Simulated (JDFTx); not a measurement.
The system is ZnSe (Stilleite).

```
Se Zn
1.0
     0.00000    2.83380    2.83380
     2.83380    0.00000    2.83380
     2.83380    2.83380    0.00000
Se Zn
1 1
Cartesian
  4.2507 4.2507 4.2507
  0.0000 0.0000 0.0000
```

Base run:

| Property | Result |
| --- | --- |
| Program | JDFTx 1.7.0 (patched build) |
| Functional | PBE |
| Potentials or basis | PseudoDojo-SR-PBE-0.5-standard |
| Cutoff | 1170 eV |
| Density cutoff | 4680 eV |
| k mesh | 8 × 8 × 8 |
| Occupations | fermi-dirac, width 0.05 eV |
| Spin | no spin polarisation |

Its results: band gap on the k mesh 1.29 eV, direct.

Problem. After a change of settings the same cell gave: band gap on the k mesh 1.21 eV, direct. Which change was it?
A. functional from PBE to LDA; potentials or basis from PseudoDojo-SR-PBE-0.5-standard to PseudoDojo-SR-LDA-0.4.1-standard with smoothed tails; density cutoff from 4680 eV to 9361 eV
B. functional from PBE to LDA; potentials or basis from PseudoDojo-SR-PBE-0.5-standard to PseudoDojo-SR-LDA-0.4.1-standard; density cutoff from 4680 eV to 9361 eV
C. functional from PBE to BLYP; density cutoff from 4680 eV to 9361 eV

Solution. C.

Not every run made on this cell is shown here.

Run times: 7 timed runs behind this (inputs of 2 atoms) took 61 s to 2.9 min of wall time each (median 68 s), on one thread of Arm Neoverse V1 or Intel Xeon 6975P-C (Granite Rapids). Of these: PBE band structure, 65 s; BLYP single point, 2.8 min. Launch command of the longest: `jdftx -c 1 -i ZnSe.in -o ZnSe.out`. Each time covers all that its run computed. The hosts were shared with other jobs.
